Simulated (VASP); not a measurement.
# Ge15Pt8 (a cell with a defect) in VASP: further runs, part 2 of 2

VASP 6.6.1.

### Step 4. Single point, PBE

The input, INCAR:

```
  PREC = Accurate
  ENCUT = 520
  EDIFF = 1E-6
  ISMEAR = 0
  SIGMA = 0.1
  LREAL = Auto
  LASPH = True
  NELM = 80
  ALGO = Fast
  ISIF = 2
  LWAVE = False
  LCHARG = False
  GGA = PE
  NBANDS = 162
```

The input, KPOINTS:

```
Automatic mesh
0
Gamma
  2 2 3
```

The input, POSCAR:

```
Ge15Pt8
1.0
    6.1653940000      0.0000000000      0.0000000000
    0.0000000000     11.4990520000      0.0000000000
    0.0000000000      0.0000000000      5.7982760000
Pt Ge
8 15
Direct
   -0.0007569670     -0.0037615275      0.0011179185
    0.5021497410      0.2487993793      0.2492268392
   -0.0007834049     -0.0037460479      0.4974613144
    0.5021661227      0.2468713073      0.7492813381
    0.0058461795      0.5008834641     -0.0052103418
    0.5104715124      0.7464161393      0.2492551234
    0.0058990553      0.5009129448      0.5038439012
    0.4883048837      0.7491919334      0.7492113173
    0.6282834479      0.0781785316     -0.0028822360
    0.3786429545      0.4185838972     -0.0034232589
    0.1272627508      0.1651990964      0.2493125543
    0.8743079518      0.3346582831      0.2493177282
    0.6282960992      0.0782429717      0.5014171454
    0.3786702034      0.4185542426      0.5019538566
    0.1282995053      0.1635040871      0.7493453226
    0.8749306208      0.3310937284      0.7493039310
    0.6352380724      0.5840937149     -0.0070952124
    0.3681245675      0.9123126846      0.0020338804
    0.1411329106      0.6641004841      0.2492646090
    0.8802765890      0.8272616734      0.2493009991
    0.6352659700      0.5840631906      0.5055499255
    0.3681492213      0.9123720808      0.4964982695
    0.0643926406      0.7089242661      0.7492532263
```

Potentials or basis: VASP PAW PBE potentials, release 64 (Pt, Ge_d).

Launch:

```console
> cat potpaw_PBE.64/Pt/POTCAR potpaw_PBE.64/Ge_d/POTCAR > POTCAR
> mpirun -np 1 vasp_std > vasp.out
```

OUTCAR:

```text
PREC = Accurate
   ENCUT = 520
   EDIFF = 1E-6
   ISMEAR = 0
   LREAL = Auto
   LASPH = True
   NELM = 80
   ISIF = 2
   GGA = PE

 ion  position               nearest neighbor table
   1  0.999  0.996  0.001-  18 2.47   9 2.47  20 2.53  15 2.54  11 2.54   3 2.88   3 2.92
   2  0.502  0.249  0.249-  12 2.50  11 2.50  14 2.56  10 2.56  13 2.57   9 2.57   4 2.90   4 2.90

   3  0.999  0.996  0.497-  22 2.47  13 2.47  20 2.53  15 2.54  11 2.54   1 2.88   1 2.92
   4  0.502  0.247  0.749-  16 2.49  15 2.50  13 2.54   9 2.54  14 2.56  10 2.56   2 2.90   2 2.90
[... 7 lines left out ...]
   8  0.488  0.749  0.749-  18 2.49  22 2.49  17 2.53  21 2.53  23 2.65   6 2.90   6 2.90
   9  0.628  0.078  0.997-   1 2.47  18 2.49   4 2.54   2 2.57  13 2.87
  10  0.379  0.419  0.997-  17 2.47   5 2.49   4 2.56   2 2.56  14 2.87
  11  0.127  0.165  0.249-  12 2.50   2 2.50   3 2.54   1 2.54  15 2.90  15 2.90
  12  0.874  0.335  0.249-  11 2.50   2 2.50   5 2.55   7 2.55  16 2.90  16 2.90
  13  0.628  0.078  0.501-   3 2.47  22 2.49   4 2.54   2 2.57   9 2.87
  14  0.379  0.419  0.502-  21 2.47   7 2.49   4 2.56   2 2.56  10 2.87
  15  0.128  0.164  0.749-  16 2.48   4 2.50   1 2.54   3 2.54  11 2.90  11 2.90
  16  0.875  0.331  0.749-  15 2.48   4 2.49   5 2.55   7 2.55  12 2.90  12 2.90
  17  0.635  0.584  0.993-  10 2.47   5 2.48   6 2.51   8 2.53  21 2.83
  18  0.368  0.912  0.002-   1 2.47   9 2.49   8 2.49   6 2.54  22 2.87
  19  0.141  0.664  0.249-   6 2.47  20 2.47   7 2.53   5 2.53
[... 1503 lines left out ...]
    157      10.3438      0.00000
 [bands above 157 left out]

------------------------ aborting loop because EDIFF is reached ----------------------------------------

  FORCE on cell =-STRESS in cart. coord.  units (eV):
  Direction    XX          YY          ZZ          XY          YZ          ZX
  --------------------------------------------------------------------------------------
  -------------------------------------------------------------------------------------
  Total       17.1776022      8.5305558      7.7809448     -1.1311204      0.0000552      0.0002656
  in kB       66.9501210     33.2480480     30.3264208     -4.4085692      0.0002153      0.0010353
  external PRESSURE =      43.5081966 kB  Pullay stress =       0.0000000 kB

 VOLUME and BASIS-vectors are now :
 -----------------------------------------------------------------------------
  energy-cutoff  :      520.00
  volume of cell :      411.08
      direct lattice vectors                 reciprocal lattice vectors
     6.165394000  0.000000000  0.000000000     0.162195636  0.000000000  0.000000000
     0.000000000 11.499052000  0.000000000     0.000000000  0.086963691  0.000000000
     0.000000000  0.000000000  5.798276000     0.000000000  0.000000000  0.172465057

 POSITION                                       TOTAL-FORCE (eV/Angst)
 -----------------------------------------------------------------------------------
      6.16073     11.45580      0.00648         0.005302      0.000228     -0.002187
      3.09595      2.86096      1.44509         0.008361     -0.000725      0.001119
      6.16056     11.45598      2.88442         0.006195     -0.001960      0.001069
      3.09605      2.83879      4.34454         0.001122     -0.002378      0.001712
      0.03604      5.75968      5.76807         0.003742      0.003813     -0.006308
      3.14726      8.58308      1.44525         0.005289      0.012138     -0.000574
[... 15 lines left out ...]
      2.26979     10.49141      2.87883        -0.004822      0.006141     -0.005052
      0.39701      8.15196      4.34438         0.005619      0.000079      0.000252
 -----------------------------------------------------------------------------------
    total drift:                               -0.002873      0.014521      0.000661

  FREE ENERGIE OF THE ION-ELECTRON SYSTEM (eV)
  ---------------------------------------------------
  free  energy   TOTEN  =      -122.2669371859 eV

  energy  without entropy=     -122.2187023715  energy(sigma->0) =     -122.24281978
```

It took 17 min on 1 thread of Intel Xeon Platinum 8559C (Emerald Rapids), shared host; peak memory 0.67 GiB.

Results:

| Item | Value |
| --- | --- |
| Free energy | -122.2669 eV |
| Pressure | 4.4 GPa |
| Largest force | 0.013 eV/Å |
| Band gap on the k mesh | none (metal or under the smearing width) |

Forces on the atoms (eV/Å):
```
Pt   0.005  0.000 -0.002
Pt   0.008 -0.001  0.001
Pt   0.006 -0.002  0.001
Pt   0.001 -0.002  0.002
Pt   0.004  0.004 -0.006
Pt   0.005  0.012 -0.001
Pt   0.003  0.000  0.004
Pt  -0.003  0.000  0.002
Ge  -0.004 -0.002  0.001
Ge  -0.002 -0.001  0.000
Ge  -0.003  0.000  0.000
Ge  -0.003 -0.004  0.000
Ge  -0.003 -0.005 -0.002
Ge  -0.003  0.000  0.000
Ge  -0.001  0.002 -0.001
Ge   0.000 -0.005  0.000
Ge   0.000 -0.007  0.005
Ge  -0.005  0.009  0.005
Ge   0.003  0.000  0.000
Ge  -0.008  0.002  0.000
Ge  -0.002 -0.005 -0.005
Ge  -0.005  0.006 -0.005
Ge   0.006  0.000  0.000
```

Stress tensor (GPa, compression positive):
```
 6.70 -0.44  0.00
-0.44  3.32  0.00
 0.00  0.00  3.03
```

Caveat: the k mesh is coarse (spacing up to 0.51 Å⁻¹), so the values aren't converged. The run has no spin-orbit coupling, so splittings on Pt are missing.
